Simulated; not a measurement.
LuInNi4: Lu on a Ni site + Ni on a Lu site

Computed with a plane-wave PAW code (scalar-relativistic, PAW set soft_2): PBE, collinear spin, 420 eV cutoff, k-mesh 3×3×3.

The relaxed host crystal (no gap at this level of theory):

```
In Lu Ni
1.0
     0.00000    3.50223    3.50223
     3.50223    0.00000    3.50223
     3.50223    3.50223    0.00000
In Lu Ni
1 1 4
Direct
  0.25000 0.25000 0.25000
  0.50000 0.50000 0.50000
  0.87568 0.87568 0.37296
  0.87568 0.37296 0.87568
  0.87568 0.87568 0.87568
  0.37296 0.87568 0.87568
```

Supercell of 24 atoms, rows of the matrix [[-1,1,1],[-1,1,-1],[-1,-1,1]] times the cell vectors; Lu on a Ni site at (0.876, 0.876, 0.373); Ni on a Lu site at (2.500, 0.500, 0.500) in fractions of the cell above. Atoms are relaxed at the host's cell, from a start shaken by 0.03 Å near the defect.

Q: How does the lattice relax around the defect?

A: Distances from the Lu atom (Å), by shell of the perfect crystal:

```csv
shell,perfect crystal,"relaxed, charge 0"
6 Ni,2.48 (2.46 to 2.49),2.57 (2.53 to 2.62)
3 In,2.90,3.02 (2.91 to 3.26)
1 Ni,2.91,2.83
2 Lu,2.91,3.16
```

```
charge  moment of the cell (μB)  gap of the cell on the mesh (eV)
     0                     0.00                              0.00
```

Formation energy of the neutral defect: 3.51 eV; no atoms are exchanged with the outside, so it hangs on no chemical potential.

Relaxed cell at charge 0:

```
LuInNi4 Lu_Ni+Ni_Lu charge 0
1.0
     7.0045    0.0000    0.0000
     0.0000   -7.0045    0.0000
     0.0000    0.0000   -7.0045
In Ni Lu
4 16 4
Direct
  0.2635 0.2359 0.2279
  0.7295 0.7699 0.2248
  0.7562 0.2633 0.7640
  0.2363 0.7434 0.7644
  0.4870 0.0163 0.0217
  0.1169 0.3826 0.6308
  0.1375 0.8765 0.1237
  0.6229 0.3622 0.1236
  0.6262 0.6078 0.8834
  0.1322 0.1211 0.8713
  0.1228 0.6253 0.3762
  0.6300 0.1227 0.3685
  0.8739 0.6257 0.6183
  0.3575 0.1419 0.6045
  0.3762 0.6187 0.1229
  0.8806 0.1233 0.1228
  0.8917 0.8731 0.8836
  0.3782 0.3675 0.8711
  0.3773 0.8699 0.3681
  0.8744 0.3769 0.3760
  0.0003 0.4992 0.0162
  0.0125 0.0043 0.4908
  0.4951 0.4871 0.4909
  0.6104 0.8891 0.6582
```

Caveats: a moment set at the start was lost; small supercell, so energies and levels can be off by tenths of an eV; one random start near the defect, so other minima are possible.

Wall times, where recorded: PBE single point (24 atoms), 4.5 s; PBE cell relaxation (6 atoms), 25 s; PBE relaxation (24 atoms), 14 min. They ran on 8 threads of Intel Xeon Platinum 8488C (Sapphire Rapids). Launch command: `dft run input.yaml --threads 8 --pin off --max-ram 14336MiB --backend cpu --events-out ev --progress --plain --runs-dir out`. The times give a sense of scale, and aren't a controlled comparison. The machines were shared, and the program was a development build.
